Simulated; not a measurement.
# SnTe: the effect of functional

SnTe:

```
Te Sn
1.0
     0.00000    3.63506    3.63506
     3.63506    0.00000    3.63506
     3.63506    3.63506    0.00000
Te Sn
1 1
Cartesian
  1.8175 1.8175 1.8175
  0.0000 0.0000 0.0000
```

Measurements of this composition are mostly on another form, of space group No. 225.

The cell isn't the ideal one: volume scaled by 1.02.

Alike in all runs:

```yaml
Program: an electronic-structure code
Task: single point
Potentials_or_basis: all-electron LAPW, scalar-relativistic
Cutoff: 186 eV (chosen from the basis error)
Basis_error_allowed: 0.001 eV/atom
k_mesh: 7 × 7 × 7
Occupations: fermi-dirac, width 0.05 eV
Spin: no spin polarisation
```

Task: One run gave: gap on the mesh 0.30 eV; pressure -2.6 GPa. Which functional did it use?
A. LDA
B. PBEsol
C. r2SCAN

Result: A.

| functional | gap on the mesh (eV) | pressure (GPa) |
| --- | --- | --- |
| LDA | 0.30 | -2.6 |
| PBEsol | 0.33 | -1.8 |
| r2SCAN | 0.45 | -1.0 |

Caveats: spin-orbit coupling is left out, which moves the levels of the heavy elements; an odd mesh through Γ misses points on the zone boundary, where band edges often lie.

Runs at the PBE level aren't shown here.

Wall time of the runs with 2 atoms in the input: PBEsol single point, 9.3 s; LDA single point, 10 s; r2SCAN single point, 14 s. They ran on one thread of Intel Xeon Platinum 8375C (Ice Lake). Each time covers all that its run computed. The hosts were shared with other jobs. The program was a development build.
